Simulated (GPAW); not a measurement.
KNbO3:

```
CELL_PARAMETERS angstrom
4.02918 0.00000 0.00000
0.00000 4.02918 0.00000
0.00000 0.00000 4.02918
ATOMIC_POSITIONS crystal
Nb 0.50000 0.50000 0.50000
K 0.00000 0.00000 0.00000
O 0.50000 0.50000 0.00000
O 0.50000 0.00000 0.50000
O 0.00000 0.50000 0.50000
```

Measurements of this composition are mostly on another form, of space group No. 38.

- Program: GPAW 26.7.0
- Task: relaxation of cell and atoms
- Functional: OLYP
- Potentials or basis: PAW data sets generated in the run's folder for this functional
- Cutoff: 800 eV
- Basis: pw
- k mesh: 5 × 5 × 5
- Occupations: fermi-dirac, width 0.1 eV
- Spin: no spin polarisation
- Hubbard terms: Nb d U = 6.2 eV

At the start: pressure 4.5 GPa; volume 13.08 Å³/atom.

Problem. How do energy, volume and symmetry change on relaxing?

Solution. Over 3 steps the energy falls by 5.0 meV/atom and the volume is 13.42 Å³/atom (+2.6 %); space group Pm-3m (No. 221, to 0.05 Å).

The path:
```
step  energy change (eV)  largest force (eV/Å)  pressure (GPa)  volume (Å³)
   1              0.0000                0.0000            4.46        65.41
   2             -0.0055                0.0000            3.90        65.62
   3             -0.0248                0.0000            0.11        67.09
```

Final structure:
```
Nb K O
1.0
     4.06338    0.00000    0.00000
     0.00000    4.06338    0.00000
     0.00000    0.00000    4.06338
Nb K O
1 1 3
Direct
  0.50000 0.50000 0.50000
  0.00000 0.00000 0.00000
  0.50000 0.50000 0.00000
  0.50000 0.00000 0.50000
  0.00000 0.50000 0.50000
```

Caveat: the real-space grid changes only in steps as the cell moves.

Run time: the OLYP+U cell relaxation behind this (5 atoms in its input) took 88 s on one thread of Arm Neoverse V1. The host was shared with other jobs, which can slow a run.
